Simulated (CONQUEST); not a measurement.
## HgS under changes of volume

One of the cells (25.047 Å³/atom); the others are scaled copies at fixed shape and fractional positions:

```
CELL_PARAMETERS angstrom
4.13778 0.00000 0.00000
0.00000 4.13778 0.00000
0.00000 0.00000 5.85170
ATOMIC_POSITIONS crystal
Hg 0.00000 0.00000 0.00000
Hg 0.50000 0.50000 0.50000
S 0.00000 0.50000 0.25000
S 0.50000 0.00000 0.75000
```

Measurements of this composition are mostly on another form, of space group No. 152.

| Property | Result |
| --- | --- |
| Program | CONQUEST 1.3 |
| Functional | PBE |
| Potentials or basis | PseudoDojo NC PBE, DZP, grid of 40 × 40 × 60 points |
| k mesh | 7 × 7 × 5 |
| Occupations | fermi-dirac, width 0.05 eV |
| Spin | no spin polarisation |

```tsv
volume (Å³/atom)	energy over the lowest point (meV/atom)	pressure (GPa)
23.544	103.17	10.5
24.045	73.32	8.6
24.546	?	?
25.047	30.49	5.2
25.548	16.43	3.8
26.049	6.41	2.6
26.550	0.00	1.5
```

Q: What does the run at 24.546 Å³/atom give?

A: Energy over the lowest point 49.18 meV/atom; pressure 6.9 GPa.

Worked out: A Birch-Murnaghan fit of order 3 (a polynomial in V^(-2/3)) to the other rows has no minimum within the range. It gives 49.30 meV/atom at 24.546 Å³/atom, against the run's 49.18, and -dE/dV = 6.8 GPa, against 6.9.

Energies are extrapolated to zero smearing.

Caveats: the basis of atomic orbitals isn't converged, which shifts pressures, moduli and gaps; the run breaks the cell's symmetry a little (some runs).

Run times: 7 timed runs behind this (PBE equation of state) needed 24 to 27 s of wall time each (median 25 s), on one thread of AMD EPYC 9R45 (Zen 5). Launch command: `Conquest`. The hosts were shared with other jobs, which can slow a run.
